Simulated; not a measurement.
**ZrCl2: an axial (c/a) deformation path**

An exercise on one series of results from a longer session: the logs are not shown, and one member is left open.

Computed with an electronic-structure code (DFT PBEsol, scalar-relativistic, plane waves, PAW, unless a step's input says otherwise).

1 further run of the same task is left out (set aside as unsound or not needed).

## The system as given

It takes space group R3m (No. 160, trigonal). Conventional cell: a = 3.382 Å, b = 3.382 Å, c = 19.380 Å, α = 90.00°, β = 90.00°, γ = 120.00°. Around Zr (site symmetry 3m) lie 6 Cl at 2.58 to 2.59 Å. Cl (site symmetry 3m) has 3 Zr at 2.59 Å as nearest neighbours. Cl (site symmetry 3m) is surrounded by 3 Zr at 2.58 Å.

As a file:

```cif
data_structure
_symmetry_space_group_name_H-M 'R3m:H'
_symmetry_Int_Tables_number 160
_cell_length_a 3.3820
_cell_length_b 3.3820
_cell_length_c 19.3800
_cell_angle_alpha 90.000
_cell_angle_beta 90.000
_cell_angle_gamma 120.000
_cell_volume 191.97
loop_
_atom_site_label
_atom_site_type_symbol
_atom_site_symmetry_multiplicity
_atom_site_Wyckoff_symbol
_atom_site_fract_x
_atom_site_fract_y
_atom_site_fract_z
_atom_site_occupancy
Zr1 Zr 3 a 0.00000 0.00000 0.00000 1
Cl1 Cl 3 a 0.33333 0.66667 0.08767 1
Cl2 Cl 3 a 0.00000 0.00000 0.24600 1
```

The cell is taken as given, not relaxed at this level.

The first run:

File input.yaml:

```yaml
crystal:
  lattice:
    - [1.6910004513, 0.9762995657, 6.46]
    - [-1.6910004513, 0.9762995657, 6.46]
    - [0.0, -1.9525991315, 6.46]
  atoms:
    - { symbol: Zr, position: [0.0, 0.0, 0.0] }
    - { symbol: Cl, position: [0.579, 0.579, 0.579] }
    - { symbol: Cl, position: [0.754, 0.754, 0.754] }
basis:
  ecutwfc: 420
kpoints:
  mp_grid: { grid: [12, 12, 12] }
hamiltonian:
  xc: pbesol
scf:
  occupations: { method: gaussian, width: 0.05 }
output:
  forces: true
  stress: true
  eigenvalues: true
```

Among the steps run: Zero of the scan; ρ = 0.850; ρ = 1.200; ρ = 0.920; Point ρ = 1.100.

One of the session's tables, all rows but one given; the rest of the session is left out.

| ρ | ΔE (meV/atom) | pressure (GPa) | gap on the mesh (eV) |
| --- | --- | --- | --- |
| 0.850 | 104.0 | -0.9 | 0.88 |
| 0.920 | 30.2 | -1.1 | 1.07 |
| 1.000 | 0.0 | -1.0 | 0.90 |
| 1.100 | ? | ? | ? |
| 1.200 | 122.0 | -0.1 | 0.14 |

Estimate the missing values for ρ = 1.100.

Worked estimate for «ΔE (meV/atom)». A straight line through the neighbours (1.000, 0.0) and (1.200, 122.0) gives 0.0 + (122.0 − 0.0) × (1.100 − 1.000) / (1.200 − 1.000) = 61.0; a parabola fitted to 3 rows on both sides gives 25.7.

As computed: ΔE (meV/atom): 28.3; pressure (GPa): -0.7; gap on the mesh (eV): 0.49. In «ΔE (meV/atom)» the line misses by +32.7 and the parabola by -2.6.

Run times: 5 of the runs behind this (PBEsol single point; inputs of 3 atoms) took 17 to 20 s of wall time each (median 18 s), on one thread (processor not recorded). The program was a development build.
